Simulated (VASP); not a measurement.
Runs of VASP 6.6.1 on RbCl. Symmetry: Pm-3m, No. 221, cubic system. Conventional cell: a = 3.936 Å, b = 3.936 Å, c = 3.936 Å, α = 90.00°, β = 90.00°, γ = 90.00°. Around Rb (site symmetry m-3m) lie 8 Cl at 3.41 Å. Cl (site symmetry m-3m) has 8 Rb at 3.41 Å as nearest neighbours. Measurements of this composition are mostly on another form, of space group No. 225.

```tsv
level	potentials or basis	gap on the mesh (eV)	pressure (GPa)
AM05	VASP PAW PBE potentials, release 64 (Rb_sv, Cl)	4.97	-
TPSS	VASP PAW PBE potentials, release 64 (Rb_sv, Cl)	(d)	(a)
SCAN	VASP PAW PBE potentials, release 64 (Rb_sv, Cl)	5.74	(c)
RPBE	VASP PAW PBE potentials, release 64 (Rb_sv, Cl)	5.32	-
revPBE	VASP PAW PBE potentials, release 64 (Rb_sv, Cl)	5.25	-
PW91	VASP PAW PBE potentials, release 64 (Rb_sv, Cl)	5.00	-
LDA	VASP PAW LDA potentials, release 64 (Rb_sv, Cl)	4.56	-
r2SCAN	VASP PAW PBE potentials, release 64 (Rb_sv, Cl)	5.77	-0.1
BLYP	VASP PAW PBE potentials, release 64 (Rb_sv, Cl)	5.05	-
PBEsol	VASP PAW PBE potentials, release 64 (Rb_sv, Cl)	(b)	-
```

Alike in all rows: task band structure; no spin polarisation; cell as given; k mesh 7 × 7 × 7; cutoff (eV) 520; smearing fermi-dirac 0.05 eV.

Task: Fill in the values left out.

Result: (a) 0.8; (b) 4.79; (c) -0.4; (d) 5.37.

Caveats: the PAW data sets were made with another functional, which shifts forces and pressure a little (some runs).

A k mesh can miss the band edges, and the runs leave out spin-orbit coupling on Rb.

Runs at the PBE level aren't shown here.

Time and hardware: 10 timed runs behind this (inputs of 2 atoms) needed 37 s to 2.1 min of wall time each (median 39 s), on one MPI rank of Intel Xeon 6975P-C (Granite Rapids). For example: LDA band structure, 37 s; revPBE band structure, 39 s; AM05 band structure, 39 s; RPBE band structure, 39 s; TPSS band structure, 2 min; SCAN band structure, 2.1 min. Launch command: `mpirun -np 1 vasp_std > vasp.out`. This isn't a like-for-like benchmark. The hosts were shared with other jobs.
